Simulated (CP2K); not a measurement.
Crystal: ThB6.

```xyz
7
Lattice="4.0931 0.0000 0.0000 0.0000 4.0931 0.0000 0.0000 0.0000 4.0931" Properties=species:S:1:pos:R:3 pbc="T T T"
Th    0.0000    0.0000    0.0000
B     2.0465    2.0465    3.2868
B     2.0465    2.0465    0.8063
B     2.0465    3.2868    2.0465
B     3.2868    2.0465    2.0465
B     2.0465    0.8063    2.0465
B     0.8063    2.0465    2.0465
```

- Program: CP2K 2026.2
- Task: single point
- Functional: PBE
- Potentials or basis: GTH_POTENTIALS Th GTH-PBE-q12; POTENTIAL_UZH B GTH-PBE-q3; TZVP-MOLOPT-SR-GTH, TZVP-MOLOPT-PBE-GTH basis
- Density cutoff: 6123 eV
- k mesh: 7 × 7 × 7
- Occupations: fermi-dirac, width 0.05 eV
- Spin: no spin polarisation

On this cell: pressure 1.2 GPa; largest force 0.105 eV/Å; band gap on the k mesh none (metal or under the smearing width).

The same run follows on a disturbed copy (atoms moved at random, drawn with an rms of 0.05 Å):

```xyz
7
Lattice="4.0931 0.0000 0.0000 0.0000 4.0931 0.0000 0.0000 0.0000 4.0931" Properties=species:S:1:pos:R:3 pbc="T T T"
Th    0.0338   -0.0030    0.0362
B     2.0398    2.0453    3.3191
B     2.0368    2.0554    0.7839
B     2.0347    3.3051    2.0102
B     3.2874    2.0554    2.0038
B     2.0171    0.7128    2.0622
B     0.7967    2.0644    2.0896
```

Q: What does the disturbed cell give?

A: The energy (extrapolated to zero smearing) moves by +53.0 meV/atom; pressure 1.7 GPa; largest force 4.731 eV/Å; band gap on the k mesh none (metal or under the smearing width).

Forces in eV/Å, atoms in the order of the input:
```
Th  -0.314  0.044 -0.250
B    0.069 -0.290 -2.237
B    0.096 -0.342  1.904
B    0.154 -3.281  0.387
B   -0.894 -0.346  0.589
B    0.252  4.724  0.026
B    0.638 -0.510 -0.417
```

Stress tensor (GPa, compression positive):
```
 0.19 -0.17  1.86
-0.17  3.61  1.45
 1.86  1.45  1.38
```

Caveats: spin-orbit coupling is left out, which moves the levels of the heavy elements; the basis of atomic orbitals isn't converged, which shifts pressures, moduli and gaps.

Time and hardware: of two timed runs behind this (PBE single point; inputs of 7 atoms), the shorter took 3.5 min of wall time and the longer 5.3 min, on 2 threads of Arm Neoverse V1. Launch command: `OMP_NUM_THREADS=2 cp2k.psmp -i thb6_scf.inp -o thb6_scf.out`. The hosts were shared, so the times are rough.
